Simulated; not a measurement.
The following input was run with an electronic-structure code.

```yaml
crystal:
  lattice:
    - [4.1192037568, 0.0, 0.0]
    - [0.0, 5.2182661132, 0.0]
    - [0.0, 0.0, 4.5312198364]
  atoms:
    - { symbol: Cu, position: [0.5, 0.0, 0.3059878229] }
    - { symbol: Cu, position: [0.0, 0.5, 0.6940121771] }
    - { symbol: Cu, position: [0.0, 0.2486595433, 0.1579052117] }
    - { symbol: Cu, position: [0.0, 0.7513404567, 0.1579052117] }
    - { symbol: Cu, position: [0.5, 0.7486595433, 0.8420947883] }
    - { symbol: Cu, position: [0.5, 0.2513404567, 0.8420947883] }
    - { symbol: Sn, position: [0.0, 0.0, 0.6589342695] }
    - { symbol: Sn, position: [0.5, 0.5, 0.3410657305] }
basis:
  ecutwfc: 420
kpoints:
  mp_grid: { grid: [8, 8, 8] }
hamiltonian:
  xc: pbesol
scf:
  occupations: { method: gaussian, width: 0.1 }
output:
  forces: true
  stress: true
  eigenvalues: true
relax:
  adjacent_minimum: "off"
  f_tol: 0.01
  max_steps: 30
  cell: { stress_tol: 0.1, fix: [volume] }
```

Run as
```bash
dft run input.yaml --threads 2 --pin off --max-ram 5120MiB --backend cpu --events-out ev --progress --plain --runs-dir out
```

Theory: DFT PBEsol, scalar-relativistic, plane waves, PAW.

From the run's log, abridged (iterations and final results):

```
SCF iter   1: F=—  HF=-51431.514056 eV  |F-HF|=—  |Δ(HF+E_count)|=         —  Δρ=1.71e-2  dr2=1.58e-1  ethr=1.77e-3  ⟨swp⟩=5.2  Hψ=37832  notcnv=0  defer=480
SCF iter   2: F=—  HF=-51431.480113 eV  |F-HF|=—  |Δ(HF+E_count)|=   3.39e-2  Δρ=2.39e-3  dr2=4.36e-3  ethr=1.11e-4  ⟨swp⟩=2.0  Hψ=17146  notcnv=0  defer=1039
SCF iter   3: F=—  HF=-51431.477811 eV  |F-HF|=—  |Δ(HF+E_count)|=   2.30e-3  Δρ=2.19e-3  dr2=4.05e-3  ethr=3.07e-6  ⟨swp⟩=2.0  Hψ=15476  notcnv=0  defer=1039
SCF iter   4: F=—  HF=-51431.476539 eV  |F-HF|=—  |Δ(HF+E_count)|=   1.27e-3  Δρ=3.41e-4  dr2=1.99e-4  ethr=2.85e-6  ⟨swp⟩=2.1  Hψ=13099  notcnv=0  defer=1039
SCF iter   5: F=—  HF=-51431.476609 eV  |F-HF|=—  |Δ(HF+E_count)|=   7.01e-5  Δρ=1.55e-4  dr2=3.79e-5  ethr=1.40e-7  ⟨swp⟩=2.0  Hψ=14112  notcnv=0  defer=1039
SCF iter   6: F=—  HF=-51431.476591 eV  |F-HF|=—  |Δ(HF+E_count)|=   1.84e-5  Δρ=5.91e-5  dr2=4.19e-6  ethr=2.67e-8  ⟨swp⟩=2.2  Hψ=15552  notcnv=0  defer=1039
SCF iter   7: F=—  HF=-51431.476591 eV  |F-HF|=—  |Δ(HF+E_count)|=   2.64e-7  Δρ=6.46e-5  dr2=2.59e-6  ethr=2.95e-9  ⟨swp⟩=2.0  Hψ=17785  notcnv=0  defer=1039
SCF iter   8: F=—  HF=-51431.476590 eV  |F-HF|=—  |Δ(HF+E_count)|=   7.11e-7  Δρ=1.12e-5  dr2=1.11e-7  ethr=1.82e-9  ⟨swp⟩=2.0  Hψ=16122  notcnv=0  defer=1039
SCF iter   9: F=-51431.476590 eV  HF=-51431.476590 eV  |F-HF|=2.76e-9  |Δ(HF+E_count)|=   3.75e-8  Δρ=1.77e-6  dr2=4.11e-9  ethr=7.04e-11  ⟨swp⟩=9.3  Hψ=48257  notcnv=0
SCF 1 converged in 9 iterations: F = -51431.476590 eV  dr2 = 4.11e-9
relax step   1: F+E_penalty+E_count = -51431.47659022 eV  Δ(F+E_penalty+E_count) = +0.000e0 eV  max|allowed force component| = 3.930e-2 eV/Å  Δτ_max = 0.0000 Å  P = +22.738 GPa  Ω = 97.399 Å³  fix = [volume]  reactions: volume +22.738 GPa (9 SCF iters, dr2 threshold 1.00e-7 eV, accepted)
Initial density: handed on by an earlier stage of this run
Initial wavefunctions: those handed on with the density
SCF iter   1: F=—  HF=-51431.476941 eV  |F-HF|=—  |Δ(HF+E_count)|=         —  Δρ=2.74e-4  dr2=3.23e-5  ethr=2.35e-8  ⟨swp⟩=2.4  Hψ=40265  notcnv=0
SCF iter   2: F=—  HF=-51431.476926 eV  |F-HF|=—  |Δ(HF+E_count)|=   1.53e-5  Δρ=1.56e-4  dr2=1.26e-5  ethr=2.27e-8  ⟨swp⟩=1.0  Hψ=10750  notcnv=0
SCF iter   3: F=—  HF=-51431.476921 eV  |F-HF|=—  |Δ(HF+E_count)|=   4.97e-6  Δρ=3.30e-5  dr2=1.43e-6  ethr=8.90e-9  ⟨swp⟩=2.0  Hψ=17412  notcnv=0
SCF iter   4: F=—  HF=-51431.476921 eV  |F-HF|=—  |Δ(HF+E_count)|=   2.81e-7  Δρ=1.74e-5  dr2=4.78e-7  ethr=1.00e-9  ⟨swp⟩=2.0  Hψ=14671  notcnv=0
SCF iter   5: F=-51431.476921 eV  HF=-51431.476921 eV  |F-HF|=5.23e-8  |Δ(HF+E_count)|=   1.15e-7  Δρ=5.29e-6  dr2=5.21e-8  ethr=3.36e-10  ⟨swp⟩=2.1  Hψ=14832  notcnv=0
SCF iter   6: F=-51431.476921 eV  HF=-51431.476921 eV  |F-HF|=2.81e-9  |Δ(HF+E_count)|=   2.37e-8  Δρ=1.07e-6  dr2=2.98e-9  ethr=3.67e-11  ⟨swp⟩=2.3  Hψ=35485  notcnv=0
SCF 2 converged in 6 iterations: F = -51431.476921 eV  dr2 = 2.98e-9
relax step   2: F+E_penalty+E_count = -51431.47692069 eV  Δ(F+E_penalty+E_count) = -3.305e-4 eV  max|allowed force component| = 2.498e-2 eV/Å  Δτ_max = 0.0018 Å  P = +22.718 GPa  Ω = 97.399 Å³  energy of the carried Pulay correction = +1.644e-15 eV  fix = [volume]  reactions: volume +22.718 GPa (6 SCF iters, dr2 threshold 1.32e-7 eV, accepted)
SCF iter   1: F=—  HF=-51431.477344 eV  |F-HF|=—  |Δ(HF+E_count)|=         —  Δρ=6.58e-4  dr2=1.79e-4  ethr=1.29e-7  ⟨swp⟩=2.5  Hψ=41343  notcnv=0
SCF iter   2: F=—  HF=-51431.477308 eV  |F-HF|=—  |Δ(HF+E_count)|=   3.62e-5  Δρ=3.77e-4  dr2=6.73e-5  ethr=1.26e-7  ⟨swp⟩=1.0  Hψ=10750  notcnv=0
SCF iter   3: F=—  HF=-51431.477278 eV  |F-HF|=—  |Δ(HF+E_count)|=   2.99e-5  Δρ=7.22e-5  dr2=5.68e-6  ethr=4.74e-8  ⟨swp⟩=2.0  Hψ=17749  notcnv=0
SCF iter   4: F=—  HF=-51431.477248 eV  |F-HF|=—  |Δ(HF+E_count)|=   3.04e-5  Δρ=3.41e-5  dr2=1.65e-6  ethr=4.00e-9  ⟨swp⟩=2.0  Hψ=14700  notcnv=0
SCF iter   5: F=—  HF=-51431.477247 eV  |F-HF|=—  |Δ(HF+E_count)|=   4.65e-7  Δρ=1.03e-5  dr2=1.97e-7  ethr=1.16e-9  ⟨swp⟩=2.4  Hψ=15221  notcnv=0
SCF iter   6: F=-51431.477247 eV  HF=-51431.477247 eV  |F-HF|=9.28e-9  |Δ(HF+E_count)|=   6.03e-8  Δρ=1.95e-6  dr2=1.04e-8  ethr=4.33e-11  ⟨swp⟩=4.3  Hψ=35640  notcnv=0
SCF 3 converged in 6 iterations: F = -51431.477247 eV  dr2 = 1.04e-8
relax step   3: F+E_penalty+E_count = -51431.47724740 eV  Δ(F+E_penalty+E_count) = -3.267e-4 eV  max|allowed force component| = 1.266e-2 eV/Å  Δτ_max = 0.0043 Å  P = +22.681 GPa  Ω = 97.399 Å³  fix = [volume]  reactions: volume +22.681 GPa (6 SCF iters, dr2 threshold 6.15e-8 eV, accepted)
SCF iter   1: F=—  HF=-51431.477292 eV  |F-HF|=—  |Δ(HF+E_count)|=         —  Δρ=2.08e-4  dr2=1.86e-5  ethr=1.33e-8  ⟨swp⟩=2.7  Hψ=39690  notcnv=0
SCF iter   2: F=—  HF=-51431.477276 eV  |F-HF|=—  |Δ(HF+E_count)|=   1.53e-5  Δρ=1.20e-4  dr2=6.91e-6  ethr=1.31e-8  ⟨swp⟩=1.0  Hψ=10750  notcnv=0
SCF iter   3: F=—  HF=-51431.477274 eV  |F-HF|=—  |Δ(HF+E_count)|=   2.44e-6  Δρ=1.96e-5  dr2=3.42e-7  ethr=4.86e-9  ⟨swp⟩=2.1  Hψ=17674  notcnv=0
SCF iter   4: F=—  HF=-51431.477274 eV  |F-HF|=—  |Δ(HF+E_count)|=   5.77e-8  Δρ=1.10e-5  dr2=1.08e-7  ethr=2.41e-10  ⟨swp⟩=2.0  Hψ=14825  notcnv=0
SCF iter   5: F=—  HF=-51431.477274 eV  |F-HF|=—  |Δ(HF+E_count)|=   2.58e-8  Δρ=3.88e-6  dr2=2.17e-8  ethr=7.61e-11  ⟨swp⟩=2.7  Hψ=16793  notcnv=0
SCF iter   6: F=-51431.477274 eV  HF=-51431.477274 eV  |F-HF|=1.83e-9  |Δ(HF+E_count)|=   8.05e-9  Δρ=1.00e-6  dr2=2.25e-9  ethr=7.05e-12  ⟨swp⟩=4.2  Hψ=34156  notcnv=0
SCF 4 converged in 6 iterations: F = -51431.477274 eV  dr2 = 2.25e-9
relax step   4: F+E_penalty+E_count = -51431.47727381 eV  Δ(F+E_penalty+E_count) = -2.641e-5 eV  max|allowed force component| = 6.887e-4 eV/Å  Δτ_max = 0.0017 Å  P = +22.675 GPa  Ω = 97.399 Å³  fix = [volume]  reactions: volume +22.675 GPa (6 SCF iters, dr2 threshold 1.00e-8 eV, accepted)
Initial wavefunctions: pseudopotential atomic-orbital guess (no wavefunctions were taken with the density)
SCF iter   1: F=—  HF=-51431.477290 eV  |F-HF|=—  |Δ(HF+E_count)|=         —  Δρ=1.63e-4  dr2=5.39e-7  ethr=1.37e-8  ⟨swp⟩=3.9  Hψ=70236  notcnv=0
SCF iter   2: F=—  HF=-51431.477289 eV  |F-HF|=—  |Δ(HF+E_count)|=   9.47e-7  Δρ=8.31e-5  dr2=1.41e-7  ethr=3.79e-10  ⟨swp⟩=1.0  Hψ=10753  notcnv=0
SCF iter   3: F=—  HF=-51431.477291 eV  |F-HF|=—  |Δ(HF+E_count)|=   1.82e-6  Δρ=6.31e-7  dr2=3.41e-10  ethr=9.92e-11  ⟨swp⟩=1.0  Hψ=10750  notcnv=0
SCF iter   4: F=-51431.477291 eV  HF=-51431.477291 eV  |F-HF|=1.46e-10  |Δ(HF+E_count)|=  7.28e-11  Δρ=3.11e-7  dr2=1.45e-10  ethr=1.00e-12  ⟨swp⟩=2.3  Hψ=15833  notcnv=0
SCF iter   5: F=-51431.477291 eV  HF=-51431.477291 eV  |F-HF|=5.09e-11  |Δ(HF+E_count)|=  1.46e-11  Δρ=1.21e-7  dr2=3.79e-11  ethr=1.00e-12  ⟨swp⟩=1.0  Hψ=10750  notcnv=0
SCF iter   6: F=-51431.477291 eV  HF=-51431.477291 eV  |F-HF|=1.46e-11  |Δ(HF+E_count)|=  1.46e-11  Δρ=3.21e-8  dr2=2.23e-12  ethr=1.00e-12  ⟨swp⟩=1.0  Hψ=10750  notcnv=0
SCF iter   7: F=-51431.477291 eV  HF=-51431.477291 eV  |F-HF|=7.28e-12  |Δ(HF+E_count)|=  7.28e-12  Δρ=1.35e-8  dr2=1.63e-13  ethr=1.00e-12  ⟨swp⟩=1.0  Hψ=10750  notcnv=0
SCF iter   8: F=-51431.477291 eV  HF=-51431.477291 eV  |F-HF|=0.00e0  |Δ(HF+E_count)|=  7.28e-12  Δρ=9.28e-9  dr2=4.00e-14  ethr=1.00e-12  ⟨swp⟩=1.3  Hψ=22647  notcnv=0
SCF 5 converged in 8 iterations: F = -51431.477291 eV  dr2 = 4.00e-14
SCF converged after 8 iterations
Free energy (F): -51431.477291 eV
Harris-Foulkes:  -51431.477291 eV  (|F-HF|=0.00e0)
Internal energy: -51431.466484 eV  (E = F + TS)
E sigma→0 (E₀):  -51431.471887 eV
Entropy (-TS):   -0.010807 eV (-1.351 meV/atom)
Fermi energy:    19.521949 eV
--- Per-component energies (eV) ---
  E_band       = -1878.408246
  E_kinetic    = 2200.459862
  E_local      = -25660.106217  (includes V_loc(G=0)·N_el)
  E_nonlocal   = 2299.037835
  E_hartree    = 11805.664215
  E_xc         = -1303.215909
  E_vxc        = -901.042668  (∫ρ·V_xc dr)
  E_paw        = -17901.544842  (= ΣΔE_a)
  E_vpaw       = -3428.087160  (= ΣTr[D̂ρ^β])
  E_aug_tail   = 0.001634  (compensation charges beyond the density's cutoff)
  E_ewald      = -22873.569953
  E_core_change = 1.806893  (= ΣΔE_core)
  E_smearing   = -0.010807  (= −TS)
--- Forces (eV/Å), atoms counted from 1 ---
  atom   1  Cu     0.00000000     0.00000000    -0.00068278
  atom   2  Cu     0.00000000     0.00000000     0.00068278
  atom   3  Cu     0.00000000     0.00033423     0.00044361
  atom   4  Cu     0.00000000    -0.00033423     0.00044361
  atom   5  Cu     0.00000000     0.00033423    -0.00044361
  atom   6  Cu     0.00000000    -0.00033423    -0.00044361
  atom   7  Sn     0.00000000     0.00000000    -0.00020174
  atom   8  Sn     0.00000000     0.00000000     0.00020174
--- Stress (GPa, compression-positive) ---
       22.682146       0.000000       0.000000
        0.000000      22.669357       0.000000
        0.000000       0.000000      22.674832
  P = ⅓ Tr σ = 22.6754 GPa (226.754 kbar)
--- Band table (eV; the first three rows and the last of 125) ---
  k-point 0: bands = ["-93.6361", "-93.6316", "-93.6291", "-93.6257", "-93.5882", "-93.5872", "-51.2156", "-51.2056", "-51.1995", "-51.1933", "-51.1897", "-51.1813", "-51.1729", "-51.1547", "-51.1547", "-51.1521", "-51.1488", "-51.1394", "-51.1153", "-51.1124", "-51.0955", "-51.0918", "-51.0745", "-51.0689", "-2.2932", "-2.2806", "-2.2598", "-2.2580", "-2.2435", "-2.2390", "-2.2375", "-2.2224", "-2.2170", "-2.1885", "6.6997", "10.6753", "12.2758", "13.5707", "13.9368", "14.1763", "14.2428", "14.3132", "14.3632", "14.4288", "14.6828", "14.9978", "15.0261", "15.0701", "15.2365", "15.4635", "15.4975", "15.5961", "15.6775", "15.7213", "15.9505", "15.9637", "16.1307", "16.1921", "16.2075", "16.34 ...
  k-point 1: bands = ["-93.6360", "-93.6316", "-93.6291", "-93.6256", "-93.5881", "-93.5872", "-51.2154", "-51.2051", "-51.1995", "-51.1937", "-51.1895", "-51.1824", "-51.1731", "-51.1547", "-51.1540", "-51.1512", "-51.1488", "-51.1396", "-51.1154", "-51.1122", "-51.0955", "-51.0918", "-51.0748", "-51.0691", "-2.2920", "-2.2806", "-2.2600", "-2.2563", "-2.2429", "-2.2387", "-2.2374", "-2.2248", "-2.2176", "-2.1886", "6.8140", "10.6025", "12.3835", "13.0331", "14.0170", "14.0881", "14.2260", "14.3813", "14.4728", "14.4852", "14.7666", "14.9841", "15.0123", "15.0130", "15.2831", "15.3258", "15.4867", "15.5840", "15.6952", "15.7131", "15.7839", "15.9836", "16.1219", "16.1877", "16.2006", "16.39 ...
  k-point 2: bands = ["-93.6359", "-93.6315", "-93.6292", "-93.6256", "-93.5881", "-93.5873", "-51.2151", "-51.2037", "-51.1995", "-51.1948", "-51.1889", "-51.1850", "-51.1736", "-51.1548", "-51.1522", "-51.1494", "-51.1489", "-51.1400", "-51.1157", "-51.1118", "-51.0955", "-51.0917", "-51.0757", "-51.0697", "-2.2892", "-2.2806", "-2.2604", "-2.2519", "-2.2421", "-2.2377", "-2.2370", "-2.2310", "-2.2191", "-2.1888", "7.1485", "10.2597", "12.4388", "12.6951", "13.8238", "13.9443", "14.2692", "14.4162", "14.6077", "14.6633", "14.8127", "14.9162", "14.9200", "15.0583", "15.0753", "15.3584", "15.4345", "15.5624", "15.6415", "15.7345", "15.7679", "16.0623", "16.0978", "16.1789", "16.1870", "16.35 ...
  k-point 124: bands = ["-93.6304", "-93.6304", "-93.6303", "-93.6303", "-93.5880", "-93.5880", "-51.2128", "-51.2128", "-51.2027", "-51.2027", "-51.1690", "-51.1690", "-51.1676", "-51.1676", "-51.1489", "-51.1489", "-51.1380", "-51.1380", "-51.1252", "-51.1252", "-51.0979", "-51.0979", "-51.0711", "-51.0711", "-2.2610", "-2.2610", "-2.2530", "-2.2530", "-2.2354", "-2.2354", "-2.2269", "-2.2269", "-2.2173", "-2.2173", "10.2021", "10.2021", "12.3241", "12.3241", "12.7871", "12.7871", "13.5268", "13.5268", "14.6680", "14.6680", "14.8867", "14.8867", "15.0206", "15.0206", "15.2842", "15.2842", "15.3279", "15.3279", "15.7236", "15.7236", "15.8062", "15.8062", "16.0548", "16.0548", "16.1114", "16 ...
--- Relaxed structure (4 steps of the walk, 4 accepted, 1 SCFs on fresh bases) ---
  F+E_penalty+E_count = -51431.47729068 eV   max|allowed force component| = 6.828e-4 eV/Å   (the final SCF, on the basis selected at the relaxed cell)
  cell:  # Å, volume = 97.3990 Å³
    - [4.12872624, 0.0, 0.0]
    - [0.0, 5.21545926, 0.0]
    - [0.0, 0.0, 4.52320201]
  atoms:
    - { symbol: Cu, position: [0.5, 0.0, 0.30764190] }
    - { symbol: Cu, position: [0.0, 0.5, 0.69235809] }
    - { symbol: Cu, position: [0.0, 0.24905327, 0.15859426] }
    - { symbol: Cu, position: [0.0, 0.75094672, 0.15859426] }
    - { symbol: Cu, position: [0.5, 0.74905327, 0.84140573] }
    - { symbol: Cu, position: [0.5, 0.25094672, 0.84140573] }
    - { symbol: Sn, position: [0.0, 0.0, 0.65948844] }
    - { symbol: Sn, position: [0.5, 0.5, 0.34051155] }
```

The relaxation met its thresholds.

It took 71 s on 2 threads of AMD EPYC 9R45 96-Core Processor (Zen 5), on a shared host, peak memory 1 GiB.